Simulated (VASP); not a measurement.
# GaSe, self-consistent run: which settings are enough?

GaSe, P6_3/mmc (no. 194), 8 atoms in the cell. AM05; PAW potentials Se, Ga_d (PBE set). VASP 6.6.1.

Wanted: energy within 0.2 meV/atom; levels at the zone centre within 0.003 eV.

What the run is for: comparing ways to start.

Levels at the zone centre: counted from the valence top at that point.

POSCAR:
```
GaSe
1.0
    3.7420000000      0.0000000000      0.0000000000
   -1.8710000000      3.2406670610      0.0000000000
    0.0000000000      0.0000000000     15.9190000000
Se Ga
4 4
Direct
    0.6666666667      0.3333333333      0.4000000000
    0.3333333333      0.6666666667      0.9000000000
    0.6666666667      0.3333333333      0.1000000000
    0.3333333333      0.6666666667      0.6000000000
    0.6666666667      0.3333333333      0.8230000000
    0.3333333333      0.6666666667      0.3230000000
    0.6666666667      0.3333333333      0.6770000000
    0.3333333333      0.6666666667      0.1770000000
```

## How the run starts

| How the run starts | Energy less reference (meV/atom) | Levels at the zone centre, largest deviation (eV) | Time (s) |
|---|---|---|---|
| from scratch: 14 SCF iterations | 0.00 | 0.0000 | 46 |
| density of a coarse mesh (ICHARG 1): 14 + 12 SCF iterations (time of both runs) | 0.00 | 0.0000 | 61 |
| orbitals of a lower cutoff (ISTART 1): 14 + 5 SCF iterations (time of both runs) | 0.00 | 0.0000 | 57 |
| orbitals of a loose run: 10 + 4 SCF iterations (time of both runs) | 0.00 | 0.0002 | 44 |

## Question

For each series: keep the first row unless others stay within half of the tolerance and take at least 30 % less time, and then take the fastest.

## Answer

- How the run starts: from scratch: 14 SCF iterations

The chosen settings are those of the reference run.

Values of the reference run: Levels at the zone centre: -0.915, 0, 1.178 eV from the valence top at Gamma.

## The input

INCAR:
```
SYSTEM = GaSe
GGA = AM ; ISMEAR = 0
SIGMA = 0.03 ; LWAVE = .False.
LCHARG = .False. ; ISIF = 2
PREC = Accurate ; LASPH = .True.
LREAL = .False. ; ALGO = Normal
EDIFF = 1E-6 ; NELM = 120
GGA_COMPAT = .False. ; ENCUT = 400
EFERMI = MIDGAP
```

KPOINTS:
```
k-points
0
Gamma
  7 7 2
```

Commands:
```
cat potpaw_PBE.64/Se/POTCAR potpaw_PBE.64/Ga_d/POTCAR > POTCAR
mpirun -np 1 vasp_std > vasp.out
```

The chosen input took VASP 6.6.1 46 s on 1 core (Intel Xeon 6975P-C (Granite Rapids)), a shared host.

## An input that fails: restart asked without its files

VASP's message: ERROR: charge density could not be read from file CHGCAR for ICHARG>10.

Changes against the starting input:
```
- NELM = 120
+ NELM = 60
+ ICHARG = 11
```
